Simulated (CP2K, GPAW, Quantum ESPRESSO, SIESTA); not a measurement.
## NbB2: programs and potentials compared

```
Nb B
1.0
     3.08600    0.00000    0.00000
    -1.54300    2.67255    0.00000
     0.00000    0.00000    3.30600
Nb B
1 2
Cartesian
  0.0000 0.0000 0.0000
  1.5430 0.8909 1.6530
  0.0000 1.7817 1.6530
```

Alike in all runs: task band structure; functional LDA; k mesh 10 × 10 × 8; occupations fermi-dirac, width 0.05 eV; no spin polarisation; no spin-orbit coupling. LDA stands for any of its common fits. Pressure is positive in compression and, in plane waves, holds the error of the finite cutoff.

```tsv
program and potentials	plane-wave cutoff (eV)	notes	pressure (GPa)
Quantum ESPRESSO, GBRV 1.5 LDA	612	6.33 valence electrons an atom on average	-4.85
CP2K, GTH_POTENTIALS Nb GTH-PADE-q13, B GTH-PADE-q3; TZVP-MOLOPT-PBE-GTH basis	-	atomic basis; 6.33 valence electrons an atom on average	-9.75
SIESTA, files PseudoDojo sr-lda-0.4.1-standard, DZP (energy shift 0.003 Ry; two zetas on semicore shells)	-	atomic basis; 6.33 valence electrons an atom on average	-2.99
GPAW, the program's PAW data sets (release 1.2.1) made for this functional, other valence	800	3.67 valence electrons an atom on average	-1.20
GPAW, PAW data sets generated for this functional	800	6.33 valence electrons an atom on average	-6.67
GPAW, the program's PAW data sets (release 1.2.1) made for this functional	800	6.33 valence electrons an atom on average	-6.67
```

The pressure spans -9.75 (CP2K, GTH_POTENTIALS Nb GTH-PADE-q13, B GTH-PADE-q3; TZVP-MOLOPT-PBE-GTH basis) to -1.20 GPa (GPAW, the program's PAW data sets (release 1.2.1) made for this functional, other valence). Rows in atomic bases carry the error of their basis and grid, which can be large.

Differences between rows come from potentials, basis sets and numerical settings, since the functional is the same but for its coding. Runs on potential files found faulty are left out.

Wall-clock times with 3 atoms in the input: LDA band structure in Quantum ESPRESSO, 13 s on 2 MPI ranks of Arm Neoverse V2. Time covers all that its run computed. The hosts were shared with other jobs, which can slow a run. The version of Quantum ESPRESSO was 7.5.
